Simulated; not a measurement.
Crystal: MnGe.

```xyz
8
Lattice="4.7250 0.0000 0.0000 0.0000 4.7250 0.0000 0.0000 0.0000 4.7250" Properties=species:S:1:pos:R:3 pbc="T T T"
Ge    0.7448    0.7448    0.7448
Ge    3.1073    1.6177    3.9802
Ge    3.9802    3.1073    1.6177
Ge    1.6177    3.9802    3.1073
Mn    4.0771    4.0771    4.0771
Mn    1.7146    3.0104    0.6479
Mn    0.6479    1.7146    3.0104
Mn    3.0104    0.6479    1.7146
```

The cell is a database's computed one.

Program: an electronic-structure code. Alike in all runs: task single point; level PBE; potentials or basis built-in PAW; cell as given; k mesh 6 × 6 × 6; cutoff (eV) 420; smearing fermi-dirac 0.05 eV. Hardware: 4 threads of Arm Neoverse V2, on a shared host.

**Question.** Order these runs on this cell by their wall time, lowest first.
A. spin off
B. spin collinear, ferrimagnetic start
C. spin collinear, ferromagnetic start

**Answer.** A (6 s), C (41 s), B (190 s).

Caveats: the starting moments weren't kept (some runs).
